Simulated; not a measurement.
**AgAu: convergence with smearing width**

Crystal: AgAu.

```xyz
2
Lattice="2.9352 0.0000 0.0000 -1.4676 2.5419 0.0000 0.0000 0.0000 4.6969" Properties=species:S:1:pos:R:3 pbc="T T T"
Au    1.4740    0.8076   -0.0127
Ag    0.0365    0.0401    2.3651
```

The cell comes from a database or a generator and needn't be the stable form of this composition.

The cell isn't the ideal one: atoms moved at random, drawn with an rms of 0.05 Å.

* Program: an electronic-structure code
* Task: convergence study
* Functional: PBEsol
* Potentials or basis: built-in PAW
* Cutoff: 420 eV (not typed: the program's choice for these potentials)
* k mesh: 8 × 8 × 4
* Occupations: fermi-dirac, width 0.3 eV
* Spin: no spin polarisation

These are the settings of the first run; the series varies smearing width, with any setting tied to it.

Hardware: 2 threads of Arm Neoverse V1, with other jobs on the host.

Question: The values tried are 0.3 eV, 0.2 eV, 0.15 eV, 0.1 eV, 0.05 eV, 0.025 eV, 0.01 eV, 0.005 eV, loosest first. From which on does the energy stay within 1 meV/atom of the tightest run that finished?

Answer: From 0.025 eV on.

```
smearing width  energy less the tightest run, at zero smearing (meV/atom)  pressure (GPa)  largest force (eV/Å)  SCF cycles  CPU time (s)  peak memory (GiB)
        0.3 eV                                                      -9.79           -4.67                 0.206           7           8.9               0.39
        0.2 eV                                                      -6.73           -4.71                 0.207           7           8.8               0.39
       0.15 eV                                                      -4.77           -4.70                 0.207           7           8.6               0.38
        0.1 eV                                                      -2.81           -4.67                 0.206           7           8.7               0.38
       0.05 eV                                                      -1.02           -4.57                 0.205           7           8.7               0.38
      0.025 eV                                                      -0.35           -4.49                 0.204           7           8.7               0.38
       0.01 eV                                                      -0.07           -4.47                 0.203           6           8.5               0.38
      0.005 eV                                                       0.00           -4.48                 0.202           6           8.5               0.38
```

Against the tightest run, the pressure stays within 0.1 GPa from 0.05 eV on; the largest force stays within 0.005 eV/Å from 0.3 eV on. Narrower smearing needs a denser k mesh, so at a fixed mesh the narrowest width isn't the most accurate. The tightest run that finished is the yardstick and may itself not be fully converged.

Caveat, for the tightest run too: the PAW data sets come from PBE, with cores solved anew for the run's functional, which leaves a small shift of forces and pressure. Spin-orbit coupling is left out, which matters for the levels of Au.
